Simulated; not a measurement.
Input and command of a calculation (plane waves; scalar-relativistic PAW potentials unless the input names others):

```yaml
crystal:
  lattice:
    - [0.0, 2.855, 2.855]
    - [2.855, 0.0, 2.855]
    - [2.855, 2.855, 0.0]
  atoms:
    - { symbol: In, position: [0.0, 0.0, 0.0] }
    - { symbol: P, position: [0.4343257443, 0.4343257443, 0.5656742557] }
basis:
  ecutwfc: 420
  ecutrho_ratio: 0
kpoints:
  mp_grid: { grid: [14, 14, 14] }
hamiltonian:
  xc: pbesol
scf:
  occupations: { method: gaussian, width: 0.15 }
  max_iter: 50
output:
  forces: true
  eigenvalues: true
  stress: true
```

```bash
dft run input.yaml --threads 1 --pin off --max-ram 2560MiB --backend cpu --events-out ev --progress --plain --runs-dir out
```

Task: What will the program do with this input?

Result: The program refuses it, because of a density cutoff too low for products of the waves, which reach up to 4 times the waves' cutoff (basis.ecutrho_ratio: not typed → 0). Without that key it is accepted.

Abridged log:
```
Error: invalid value for `basis.ecutrho_ratio`: must be in [1, 1024]; got 0
```

Cost: 1 run of about 0.0065 core-minutes, on Intel Xeon Processor @ 2.50GHz (Skylake/Cascade Lake) (shared hosts).